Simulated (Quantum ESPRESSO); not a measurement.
Set up this calculation in Quantum ESPRESSO 7.5, as the native input.

```yaml
Task: single point
Functional: PBE
Potentials_or_basis: SSSP 1.3 efficiency PBE
Cutoff: 748 eV
Density_cutoff: 5987 eV
k_mesh: 7 × 7 × 7
Occupations: fermi-dirac, width 0.05 eV
Spin: collinear spin, ferromagnetic start
Starting_moments: "[2.5, 0.0] μB"
Mixing_beta: 0.3
Most_SCF_iterations: 120
SCF_threshold: 4e-10 Ry
```

CeTe:

```
CELL_PARAMETERS angstrom
0.00000 3.17300 3.17300
3.17300 0.00000 3.17300
3.17300 3.17300 0.00000
ATOMIC_POSITIONS crystal
Ce 0.00000 0.00000 0.00000
Te 0.50000 0.50000 0.50000
```

These files were run (other wordings do the same):

pw.in

```
&CONTROL
  calculation = 'scf'
  prefix = 'pwscf'
  outdir = './tmp'
  pseudo_dir = './pseudo'
  tprnfor = .true.
  tstress = .true.
  disk_io = 'nowf'
/
&SYSTEM
  ibrav = 0
  nat = 2
  ntyp = 2
  ecutwfc = 55
  ecutrho = 440
  nbnd = 18
  occupations = 'smearing'
  smearing = 'fd'
  degauss = 0.00367493
  nspin = 2
  starting_magnetization(1) = 0.2083
  starting_magnetization(2) = 0
/
&ELECTRONS
  conv_thr = 4d-10
  electron_maxstep = 120
  mixing_beta = 0.3
/
ATOMIC_SPECIES
Ce   140.1160 Ce.paw.z_12.atompaw.wentzcovitch.v1.2.upf
Te   127.6000 Te_pbe_v1.uspp.F.UPF
CELL_PARAMETERS angstrom
   0.0000000000    3.1730000000    3.1730000000
   3.1730000000    0.0000000000    3.1730000000
   3.1730000000    3.1730000000    0.0000000000
ATOMIC_POSITIONS crystal
Ce     0.0000000000    0.0000000000    0.0000000000
Te     0.5000000000    0.5000000000    0.5000000000
K_POINTS automatic
7 7 7 0 0 0
```

Potentials or basis: SSSP 1.3 efficiency PBE.

Run with:

```console
$ OMP_NUM_THREADS=1 pw.x -in pw.in > pw.out
```

It gave:

| Property | Result |
| --- | --- |
| Pressure | 0.6 GPa |
| Band gap on the k mesh | none (metal or under the smearing width) |
| Net moment | 1.21 μB per cell |
| Absolute moment | 1.25 μB per cell |
| Site moments | Ce +1.03; Te -0.02 μB |
| Valence electrons inside the program's atomic spheres | Ce 9.50; Te 4.50 |

Caveat: the magnetic or orbital state may not be the lowest; spin-orbit coupling is left out, which moves the levels of the heavy elements; without U or exact exchange the f levels are misplaced, which can close gaps and shift moments and volumes.

It took 2.8 min on 1 thread of Arm Neoverse V2 (shared host), peak memory 0.71 GiB.
